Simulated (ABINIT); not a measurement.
SrSi:

```xyz
4
Lattice="2.4150 -5.6650 0.0000 2.4150 5.6650 0.0000 0.0000 0.0000 4.0400" Properties=species:S:1:pos:R:3 pbc="T T T"
Sr    2.4150    1.5862    1.0100
Sr    2.4150   -1.5862    3.0300
Si    2.4150    4.9172    1.0100
Si    2.4150   -4.9172    3.0300
```

Base run:

* Program: ABINIT 10.8.3 (patched build)
* Functional: PBEsol
* Potentials or basis: PseudoDojo NC SR PBEsol v0.4.1 standard
* Cutoff: 925 eV
* k mesh: 4 × 4 × 5
* Occupations: fermi-dirac, width 0.05 eV
* Spin: no spin polarisation

Its results: band gap on the k mesh none (metal or under the smearing width); pressure -1.7 GPa; largest force 0.334 eV/Å.

Problem. The run is repeated on the same cell with these changes: functional from PBEsol to LDA; potentials or basis from PseudoDojo NC SR PBEsol v0.4.1 standard to JTH PAW LDA v2.0; cutoff from 925 eV to 299 eV. What comes out?

Solution. Band gap on the k mesh none (metal or under the smearing width); pressure -3.5 GPa; largest force 0.337 eV/Å.

Not every run made on this cell is shown here.

Wall-clock times with 4 atoms in the input: LDA single point, 19 s on one thread of Arm Neoverse V1; PBEsol single point, 95 s on one thread of Intel Xeon Platinum 8488C (Sapphire Rapids). The times give a sense of scale, and aren't a controlled comparison. The hosts were shared with other jobs, which can slow a run.
